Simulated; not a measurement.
A plane-wave DFT run (scalar-relativistic PAW potentials unless the input names others): input and command.

```yaml
crystal:
  lattice:
    - [-2.3786866746, 2.3786866746, 2.3786866746]
    - [2.3786866746, -2.3786866746, 2.3786866746]
    - [2.3786866746, 2.3786866746, -2.3786866746]
  atoms:
    - { symbol: Sr, position: [0.0, 0.0, 0.0] }
basis:
  ecutwfc: 420
kpoints:
  mp_grid: { grid: [12, 12, 12] }
hamiltonian:
  xc: pbe
scf:
  occupations: { method: gaussian, width: 0.1 }
  convergence: { dr2_threshold: 1.0e-14 }
  max_iter: 100
output:
  forces: true
  eigenvalues: true
  stress: true
```

```bash
dft run input.yaml --threads 4 --pin off --max-ram 9216MiB --backend cpu --events-out ev --progress --plain --runs-dir out
```

Abridged log:
```
Pseudopotentials: kind: paw
Pseudopotential: Sr, paw, valence charge 10, recommended cutoff 420 eV (normal)
Functional definition: PBE
Crystal: 1 atom, lattice volume = 53.836 Å³
Basis set: ecut = 420 eV, 1055 PW (Γ), exchange–correlation on 60×60×60 points (8 copies of the dense FFT grid, shifted against one another)
Bands: 9, of which v1, the nominal top of the filled ones, is band 5 counted from 1 (4 counted from 0)
Symmetry: 48 space group operations
Space group: Im-3m (ITA 229), of the structure as read, at distance tolerance 3.8e-5 Å
k-points: 72 of 1728
Initial density: superposition of atomic densities (neutral atoms: chi_scale 0, normalization atom), corrected by the library's trained network
Initial wavefunctions: pseudopotential atomic-orbital guess
Functional: x = pbe(κ = 0.804, μ = 0.21951497), c = pbe(β = 0.06672455)
SCF iter   1: F=—  HF=-3544.216597 eV  |F-HF|=—  |Δ(HF+E_count)|=         —  Δρ=9.75e-4  dr2=3.86e-4  ethr=1.77e-3  ⟨swp⟩=6.6  Hψ=5662  notcnv=0
SCF iter   2: F=—  HF=-3544.217152 eV  |F-HF|=—  |Δ(HF+E_count)|=   5.55e-4  Δρ=5.31e-4  dr2=1.38e-4  ethr=3.86e-6  ⟨swp⟩=3.1  Hψ=1817  notcnv=0
SCF iter   3: F=—  HF=-3544.217267 eV  |F-HF|=—  |Δ(HF+E_count)|=   1.14e-4  Δρ=1.53e-4  dr2=1.32e-5  ethr=1.38e-6  ⟨swp⟩=2.6  Hψ=858  notcnv=0
SCF iter   4: F=—  HF=-3544.217275 eV  |F-HF|=—  |Δ(HF+E_count)|=   8.60e-6  Δρ=4.40e-5  dr2=1.40e-6  ethr=1.32e-7  ⟨swp⟩=2.0  Hψ=725  notcnv=0
SCF iter   5: F=—  HF=-3544.217273 eV  |F-HF|=—  |Δ(HF+E_count)|=   1.89e-6  Δρ=7.87e-6  dr2=4.81e-8  ethr=1.40e-8  ⟨swp⟩=2.0  Hψ=725  notcnv=0
SCF iter   6: F=—  HF=-3544.217273 eV  |F-HF|=—  |Δ(HF+E_count)|=   4.23e-9  Δρ=1.73e-6  dr2=2.15e-9  ethr=4.81e-10  ⟨swp⟩=2.2  Hψ=916  notcnv=0
SCF iter   7: F=—  HF=-3544.217273 eV  |F-HF|=—  |Δ(HF+E_count)|=  5.88e-10  Δρ=8.85e-7  dr2=1.49e-10  ethr=2.15e-11  ⟨swp⟩=2.1  Hψ=948  notcnv=0
SCF iter   8: F=—  HF=-3544.217273 eV  |F-HF|=—  |Δ(HF+E_count)|=  1.18e-11  Δρ=2.34e-7  dr2=1.27e-11  ethr=1.49e-12  ⟨swp⟩=1.6  Hψ=841  notcnv=0
SCF iter   9: F=—  HF=-3544.217273 eV  |F-HF|=—  |Δ(HF+E_count)|=  3.18e-12  Δρ=3.16e-8  dr2=3.49e-13  ethr=1.27e-13 (applied; sched 1.00e-12)  ⟨swp⟩=2.1  Hψ=861  notcnv=0
SCF iter  10: F=-3544.217273 eV  HF=-3544.217273 eV  |F-HF|=4.55e-13  |Δ(HF+E_count)|=  9.09e-13  Δρ=1.63e-9  dr2=6.40e-16  ethr=1.00e-12  ⟨swp⟩=3.3  Hψ=2647  notcnv=0
SCF 1 converged in 10 iterations: F = -3544.217273 eV  dr2 = 6.40e-16
SCF converged after 10 iterations
Free energy (F): -3544.217273 eV
Harris-Foulkes:  -3544.217273 eV  (|F-HF|=4.55e-13)
Internal energy: -3544.211128 eV  (E = F + TS)
E sigma→0 (E₀):  -3544.214201 eV
Entropy (-TS):   -0.006145 eV (-6.145 meV/atom)
Fermi energy:    5.232885 eV
--- Forces (eV/Å), atoms counted from 1 ---
  atom   1  Sr     0.00000000     0.00000000     0.00000000
--- Stress (GPa, compression-positive) ---
       -0.005663       0.000000       0.000000
        0.000000      -0.005663       0.000000
        0.000000       0.000000      -0.005663
  P = ⅓ Tr σ = -0.0057 GPa (-0.057 kbar)
```

One setting here is needlessly strict: a threshold far tighter than needed (scf.convergence.dr2_threshold: not typed → 1e-14). It leaves the result as it was and can only cost iterations: the run converged in 10 SCF iterations with an energy at zero smearing within 0.01 meV/atom of the reference's, pressure -0.01 GPa, largest force 0.000 eV/Å, no gap on the mesh. A reference run on usual settings, whose relaxation ended at this geometry, converged, and the end of its own relaxation has pressure -0.01 GPa, largest force 0.000 eV/Å, no gap on the mesh.

Time: 0.37 s on 4 threads of Intel(R) Xeon(R) 6975P-C (Granite Rapids), on a shared host, peak memory 0.37 GiB.